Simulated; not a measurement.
# LiPt: the cost of one run

Method: DFT PBE, with the methods named in each step.

## (1) The structure to begin with

Symmetry: P-6m2, No. 187, hexagonal system. The conventional cell has a = 2.728 Å, b = 2.728 Å, c = 4.226 Å, α = 90.00°, β = 90.00°, γ = 120.00°. Around Li (site symmetry -6m2) lie 6 Pt at 2.64 Å and 6 Li at 2.73 Å. Around Pt (site symmetry -6m2) lie 6 Li at 2.64 Å and 6 Pt at 2.73 Å.

As a file:

```cif
data_structure
_symmetry_space_group_name_H-M 'P-6m2'
_symmetry_Int_Tables_number 187
_cell_length_a 2.7280
_cell_length_b 2.7280
_cell_length_c 4.2260
_cell_angle_alpha 90.000
_cell_angle_beta 90.000
_cell_angle_gamma 120.000
_cell_volume 27.24
loop_
_atom_site_label
_atom_site_type_symbol
_atom_site_symmetry_multiplicity
_atom_site_Wyckoff_symbol
_atom_site_fract_x
_atom_site_fract_y
_atom_site_fract_z
_atom_site_occupancy
Li1 Li 1 b 0.00000 0.00000 0.50000 1
Pt1 Pt 1 e 0.66667 0.33333 0.00000 1
```

The file gives the conventional cell by its symmetry; the runs use the cell typed in the input.

Atoms are numbered in the order of the input: Li1, Pt2.

## (2) Cell and atoms relaxed, PAW

Input file input.yaml:

```yaml
crystal:
  lattice:
    - [2.728, 0.0, 0.0]
    - [-1.364, 2.3625173015, 0.0]
    - [0.0, 0.0, 4.226]
  atoms:
    - { symbol: Li, position: [0.0, 0.0, 0.5] }
    - { symbol: Pt, position: [0.6666666667, 0.3333333333, 0.0] }
kpoints:
  mp_grid: { grid: [17, 17, 10] }
scf:
  occupations: { method: fermi_dirac, width: 0.05 }
hamiltonian:
  xc: pbe
  pseudopotentials: { kind: paw }
output:
  forces: true
  stress: true
relax:
  f_tol: 0.005
  max_steps: 50
  cell: {}
```

Started as:

```console
$ dft run input.yaml --threads 1 --pin off --max-ram 2048MiB --backend cpu --events-out ev --progress --plain --runs-dir out
```

**Question.** How long does this run take on 1 thread of Arm Neoverse N1, shared host, and how much memory does it need?

About 54 s, with a peak of 0.38 GiB.
